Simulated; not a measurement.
## BaCuB$_{2}$O$_{5}$: input and output

Input file of the program:

```yaml
crystal:
  lattice:
    - [3.25334789, 4.5978309, 0.0]
    - [3.25334789, -4.5978309, 0.0]
    - [0.42615095, 0.0, -3.9614289]
  atoms:
    - { symbol: Ba, position: [0.0, 0.0, 0.0] }
    - { symbol: B, position: [0.4879, 0.8705, 0.6] }
    - { symbol: B, position: [0.1295, 0.5121, 0.4] }
    - { symbol: O, position: [0.238, 0.762, 0.5] }
    - { symbol: O, position: [0.5411, 0.0853, 0.757] }
    - { symbol: O, position: [0.9147, 0.4589, 0.243] }
    - { symbol: O, position: [0.6666, 0.7608, 0.535] }
    - { symbol: O, position: [0.2392, 0.3334, 0.465] }
    - { symbol: Cu, position: [0.5898, 0.4102, 0.5] }
  symmetry: { tolerance: 0.0003 }
kpoints:
  mp_grid: { grid: [5, 5, 7], shift: [0, 0, 0] }
  band_path:
    path:
      - [0.0, 0.0, 0.0]
      - [0.5, -0.5, 0.0]
      - [0.5, -0.5, -0.5]
      - [0.0, 0.0, -0.5]
      - [0.0, 0.0, 0.0]
      - [0.0, -0.5, -0.5]
      - [0.0, 0.0, 0.0]
      - [0.0, -0.5, 0.0]
    npoints: 8
magnetization:
  spin_polarized: false
scf:
  occupations: { method: gaussian, width: 0.021 }
  lower_state_search: "off"
  max_iter: 200
hamiltonian:
  pseudopotentials: { kind: paw }
  xc: r2scan
basis:
  ecutwfc: 500
  fft_grid_basis: typed
output:
  forces: true
  stress: true
  eigenvalues: true
  populations: true
  elf: true
  write_potential: true
  volumetric_format: npy
  dos:
    e_range: [-12, 8]
    de: 0.05
    projected: { site_lists: { B: [B], Ba: [Ba], Cu: [Cu], O: [O] } }
checkpoint:
  read: saved_state
```

The run starts from an earlier solution of this cell. 

Excerpt of what it printed:

```
Free energy (F): -15759.8990 eV
Harris-Foulkes:  -15759.8990 eV  (|F-HF|=7.20e-8)
Internal energy: -15759.8970 eV  (E = F + TS)
E sigma→0 (E₀):  -15759.8980 eV
Entropy (-TS):   -0.0020 eV (-0.226 meV/atom)
Fermi energy:    6.8350 eV
--- Forces (eV/Å), atoms counted from 1 ---
  atom   1  Ba     0.0000     0.1517     0.0000
  atom   2  B     -0.3552    -0.3083     0.2753
  atom   3  B      0.3552    -0.3083    -0.2753
  atom   4  O      0.0000     0.3719     0.0000
  atom   5  O      0.0731     0.1420     0.0879
  atom   6  O     -0.0731     0.1420    -0.0879
  atom   7  O      0.1788    -0.3249    -0.1598
  atom   8  O     -0.1788    -0.3249     0.1598
  atom   9  Cu     0.0000     0.4589     0.0000
--- Stress (GPa, compression-positive) ---
       -0.7715       0.0000      -0.1277
        0.0000      -1.6155       0.0000
       -0.1277       0.0000      -0.1454
  P = ⅓ Tr σ = -0.8441 GPa (-8.441 kbar)
```

Absolute energies hang on the potentials; compare differences alone.

Origin: a database entry at a rescaled volume. Caveats: many states at the Fermi level without spin polarisation, so a magnetic state may lie lower.

Time and hardware: the run behind this (9 atoms in its input) took 81 s on one thread (processor not recorded). The program was a development build.
